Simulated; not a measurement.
**What DFT gives for K2TiF6**

```xyz
9
Lattice="5.8109 0.0000 0.0000 -2.9054 5.0324 0.0000 0.0000 0.0000 4.7249" Properties=species:S:1:pos:R:3 pbc="T T T"
K     0.0000    3.3549    3.2722
K     2.9054    1.6775    1.4527
Ti    0.0000    0.0000    0.0000
F     0.0000    1.5650    1.0507
F     1.5501    4.2499    1.0507
F    -1.5501    4.2499    1.0507
F     1.3553    0.7825    3.6742
F     2.9054    3.4674    3.6742
F     4.4555    0.7825    3.6742
```

Method: PBE, with U_eff = 5.75 eV on Ti d (all-electron-ortho-atomic projectors), collinear spin; PAW, plane waves to 420 eV, 4×4×5 Γ-centred mesh, cold occupations (width 0.0402 eV), atoms fixed.

The state carries no moments; the state need not be the lowest.

- Contacts: Ti–F at 1.89 Å: least valence density 0.78 e/Å³ and ELF 0.19 there. K–F at 2.85 Å: least valence density 0.07 e/Å³ and ELF 0.02 there, a closed-shell (ionic or weak) contact. Both are smooth PAW fields, read partly inside the augmentation spheres.
- Band edges: Within 0.7 eV of the edges, the states project mainly on F p (99 %) below the gap and on Ti d (83 %) and F p (13 %) above it.
- Stress: The pressure is 2.1 GPa (compression positive), so with the atoms held at these fractions the cell would first expand.
- Forces: The largest is on F6 (and as large on other atoms): 0.35 eV/Å, components (0.25, -0.15, 0.19). It makes 179° with the line to a nearest neighbour, Ti3 at 1.88 Å, pointing away from it.
- Electronic structure: The gap is 5.42 eV, indirect or between spins (the least direct gap found is 5.42 eV). A semilocal functional usually gives too small a gap.
- Charges: Bader charges in e: K +0.91, Ti +2.61, F -0.74. In the mean Ti gives up most and F takes most.

Origin: a database entry at a rescaled volume. Caveats: the input typed no starting moments.

Cost: the run behind this (9 atoms in its input) took 39 s (wall time) on 2 threads (processor not recorded). The program was a development build.
